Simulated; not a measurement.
The system is Ti.

```
Ti
1.0
     0.00000    2.03000    2.03000
     2.03000    0.00000    2.03000
     2.03000    2.03000    0.00000
Ti
1
Direct
  0.00000 0.00000 0.00000
```

This isn't the form of Ti at room conditions, which is hcp.

Base run:

* Program: an electronic-structure code
* Functional: PBEsol
* Potentials or basis: all-electron LAPW, non-relativistic
* Cutoff: 225 eV
* Density cutoff: 899 eV
* Basis error allowed: 0.001 eV/atom
* k mesh: 11 × 11 × 11
* Occupations: fermi-dirac, width 0.05 eV
* Spin: no spin polarisation

Its results: pressure -0.3 GPa.

Q: After a change of settings the same cell gave: pressure 4.3 GPa. Which change was it?
A. potentials or basis from all-electron LAPW, non-relativistic to all-electron LAPW, inner shells corrected to Dirac's equation
B. functional from PBEsol to LDA; potentials or basis from all-electron LAPW, non-relativistic to all-electron LAPW, scalar-relativistic
C. functional from PBEsol to r2SCAN; potentials or basis from all-electron LAPW, non-relativistic to all-electron LAPW, scalar-relativistic
D. potentials or basis from all-electron LAPW, non-relativistic to all-electron LAPW, scalar-relativistic

A: C.

Not every run made on this cell is shown here.

Wall time of the runs: LDA band structure, 2.7 s on one thread of AMD EPYC 7R13 (Zen 3); r2SCAN band structure, 4.4 s on one thread of AMD EPYC 7R13 (Zen 3); PBEsol band structure (4 runs), 4.3 to 4.9 s each on one thread of Arm Neoverse V1. This isn't a like-for-like benchmark. The hosts were shared, so the times are rough. The program was a development build.
